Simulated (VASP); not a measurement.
# TaS₂: molecular dynamics with a thermostat

TaS₂, P-3m1 (no. 164), 12 atoms in the cell. PBE, molecular dynamics; PAW potentials Ta, S (PBE set).

Ensemble: Nose-Hoover; Target temperature (K): 600.

## Input

INCAR:
```
SYSTEM = TaS2
  ALGO = Fast
  EDIFF = 1E-6
  ENCUT = 260
  GGA = PE
  IBRION = 0
  ISIF = 2
  ISMEAR = -1
  ISYM = 0
  KPAR = 2
  LASPH = .True.
  LCHARG = .False.
  LREAL = Auto
  LWAVE = .False.
  MDALGO = 2
  NELM = 60
  NELMIN = 4
  NSW = 60
  POTIM = 2.0
  PREC = Normal
  RANDOM_SEED = 957271 0 0
  SIGMA = 0.05
  SMASS = 0
  TEBEG = 600
```

KPOINTS:
```
k-points
0
Monkhorst-Pack
  2 2 2
```

POSCAR:
```
TaS2
1.0
    6.7000000000      0.0000000000      0.0000000000
    0.0000000000      5.8023702054      0.0000000000
    0.0000000000      0.0000000000      5.8600000000
Ta S
4 8
Direct
    0.0000000000      0.0000000000      0.0000000000
    0.5000000000      0.0000000000      0.0000000000
    0.2500000000      0.5000000000      0.0000000000
    0.7500000000      0.5000000000      0.0000000000
    0.2500000000      0.1666666666      0.7500000000
    0.7500000000      0.1666666666      0.7500000000
    0.0000000001      0.6666666666      0.7500000000
    0.5000000000      0.6666666666      0.7500000000
    0.0000000000      0.3333333333      0.2500000000
    0.5000000000      0.3333333333      0.2500000000
    0.2499999999      0.8333333333      0.2500000000
    0.7499999999      0.8333333333      0.2500000000
```

Commands:
```
cat potpaw_PBE.64/Ta/POTCAR potpaw_PBE.64/S/POTCAR > POTCAR
mpirun -np 2 vasp_std > vasp.out
```

## Result

- Mean temperature (K): 605
- Rise of the mean potential energy above the start (meV/atom): 38.3
- Electronic steps per ionic step after the first: 5.3

Course of the run:

| Time (fs) | Temperature (K) | Potential energy less the first (meV/atom) |
|---|---|---|
| 2 | 604 | 0.0 |
| 12 | 603 | -1.0 |
| 20 | 514 | 9.2 |
| 30 | 387 | 28.4 |
| 38 | 355 | 41.3 |
| 48 | 539 | 43.3 |
| 56 | 932 | 32.4 |
| 66 | 1134 | 33.6 |
| 74 | 723 | 60.9 |
| 84 | 353 | 83.8 |
| 92 | 408 | 71.9 |
| 102 | 665 | 40.7 |
| 110 | 702 | 33.3 |
| 120 | 478 | 51.9 |

REPORT:
```
MDALGO =   2
               SCALING =       0
                 CNEXP =     9.000   14.000
           RANDOM_SEED =            957271                0                0

   original number of atomic DOF:         33
   number of independent constraints:      0
   number of active DOF:                  33

========================================
         MD step No.       1
========================================

  Atomic velocities initialized by STEP_tb

  >Energies
                    E_tot             E_pot             E_kin               EPS                ES
   e_b>   -0.91251327E+02   -0.92109473E+02    0.85814569E+00    0.00000000E+00    0.00000000E+00

  >Temperature
               T_sim     T_inst
   tmprt>    600.000    603.534

  >Thermostat:
           s(n+1) sdot(n+1)      s(n)   sdot(n)        Qs
   s_b>   0.00008   0.00016   0.00000   0.00000   0.11891

           RANDOM_SEED =            957271               72                0

[... steps left out ...]

========================================
         MD step No.      60
========================================

  >Energies
                    E_tot             E_pot             E_kin               EPS                ES
   e_b>   -0.91256205E+02   -0.91486289E+02    0.68027080E+00    0.61457785E-02   -0.45633183E+00

  >Temperature
               T_sim     T_inst
   tmprt>    600.000    478.434

  >Thermostat:
           s(n+1) sdot(n+1)      s(n)   sdot(n)        Qs
   s_b>  -0.25949   0.00648  -0.26745   0.00943   0.11891

           RANDOM_SEED =            957271               72                0
```

OSZICAR:
```
N       E                     dE             d eps       ncg     rms          rms(c)
DAV:   1     0.222262471199E+03    0.22226E+03   -0.19841E+04   328   0.817E+02
DAV:   2    -0.761337354912E+02   -0.29840E+03   -0.29158E+03   416   0.194E+02
DAV:   3    -0.976957871770E+02   -0.21562E+02   -0.21305E+02   424   0.557E+01
DAV:   4    -0.982384259439E+02   -0.54264E+00   -0.53930E+00   408   0.977E+00
DAV:   5    -0.982574525672E+02   -0.19027E-01   -0.18979E-01   424   0.173E+00    0.449E+01
RMM:   6    -0.923729874936E+02    0.58845E+01   -0.17482E+01   328   0.129E+01    0.235E+01
RMM:   7    -0.921932834000E+02    0.17970E+00   -0.81424E+00   328   0.952E+00    0.748E+00
RMM:   8    -0.920994327902E+02    0.93851E-01   -0.85496E-01   339   0.377E+00    0.176E+00
RMM:   9    -0.921164275404E+02   -0.16995E-01   -0.26539E-01   428   0.155E+00    0.909E-01
RMM:  10    -0.921084403706E+02    0.79872E-02   -0.33015E-02   333   0.717E-01    0.281E-01
RMM:  11    -0.921096155059E+02   -0.11751E-02   -0.14600E-02   354   0.411E-01    0.226E-01
RMM:  12    -0.921094096055E+02    0.20590E-03   -0.37841E-03   348   0.214E-01    0.966E-02
[... left out ...]
     59 T=   528. E= -.91256486E+02 F= -.91541874E+02 E0= -.91507900E+02  EK= 0.75050E+00 SP= -.47E+00 SK= 0.90E-02
[... last step whole ...]
       N       E                     dE             d eps       ncg     rms          rms(c)
DAV:   1    -0.914861420645E+02    0.55732E-01   -0.10909E-02   655   0.164E+00    0.746E-02
RMM:   2    -0.914862530555E+02   -0.11099E-03   -0.13058E-03   329   0.156E-01    0.128E-02
RMM:   3    -0.914862851800E+02   -0.32125E-04   -0.32227E-04   390   0.588E-02    0.977E-03
RMM:   4    -0.914862887062E+02   -0.35261E-05   -0.43093E-05   411   0.225E-02    0.638E-03
RMM:   5    -0.914862894441E+02   -0.73795E-06   -0.87855E-06   256   0.889E-03
     60 T=   478. E= -.91256205E+02 F= -.91486289E+02 E0= -.91452531E+02  EK= 0.68027E+00 SP= -.46E+00 SK= 0.61E-02
```

Limits: 120 fs of 12 atoms are too short for converged averages.

VASP 6.6.1 took 165 s on 2 cores (Intel Xeon Platinum 8488C (Sapphire Rapids)), a shared host.
